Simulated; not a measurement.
Crystal: LaSb.

```xyz
2
Lattice="0.0000 3.2450 3.2450 3.2450 0.0000 3.2450 3.2450 3.2450 0.0000" Properties=species:S:1:pos:R:3 pbc="T T T"
La    0.0000    0.0000    0.0000
Sb    3.2450    3.2450    3.2450
```

Base run:

```yaml
Program: an electronic-structure code
Functional: r2SCAN
Potentials_or_basis: all-electron LAPW, scalar-relativistic
Cutoff: 163 eV (chosen from the basis error)
Basis_error_allowed: 0.001 eV/atom
k_mesh: 7 × 7 × 7
Occupations: fermi-dirac, width 0.05 eV
Spin: no spin polarisation
```

Its results: pressure 2.0 GPa.

Q: The run is repeated on the same cell with these changes: functional from r2SCAN to LDA. What comes out?

A: Pressure -2.3 GPa.

Timing: of two timed runs behind this (inputs of 2 atoms), the shorter took 7.2 s of wall time and the longer 9.2 s, on 2 threads of Arm Neoverse V1. The hosts were shared with other jobs. The program was a development build.
